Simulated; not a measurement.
Crystal: BaTiO3.

```
CELL_PARAMETERS angstrom
2.82737 1.63238 2.31839
-2.82737 1.63238 2.31839
0.00000 -3.26476 2.31839
ATOMIC_POSITIONS crystal
Ba 0.00000 0.00000 0.00000
Ti 0.48450 0.48450 0.48450
O 0.50860 0.01750 0.50860
O 0.01750 0.50860 0.50860
O 0.50860 0.50860 0.01750
```

Base run:

- Program: an electronic-structure code
- Functional: PBEsol
- Potentials or basis: all-electron LAPW, scalar-relativistic
- Cutoff: 408 eV (chosen from the basis error)
- Basis error allowed: 0.002 eV/atom
- k mesh: 7 × 7 × 7
- Occupations: fermi-dirac, width 0.05 eV
- Spin: no spin polarisation

Its results: band gap on the k mesh 2.45 eV, indirect (least direct gap 2.75 eV); pressure -1.2 GPa; largest force 0.144 eV/Å.

After a change of settings the same cell gave: band gap on the k mesh 2.85 eV, indirect (least direct gap 3.16 eV); pressure 1.8 GPa; largest force 0.133 eV/Å. Which change was it?
A. functional from PBEsol to PBE
B. functional from PBEsol to r2SCAN
C. functional from PBEsol to LDA

B.

r2SCAN gives the wider gap, since meta-GGAs in the generalised Kohn-Sham scheme recover part of the derivative discontinuity.

Caveats: spin-orbit coupling is left out, which moves the levels of the heavy elements.

Wall times with 5 atoms in the input: PBE band structure, 38 s; LDA band structure, 40 s; PBEsol band structure, 40 s; r2SCAN band structure, 41 s. They ran on 4 threads of Arm Neoverse V1. This isn't a like-for-like benchmark. The hosts were shared, and the program was a development build.
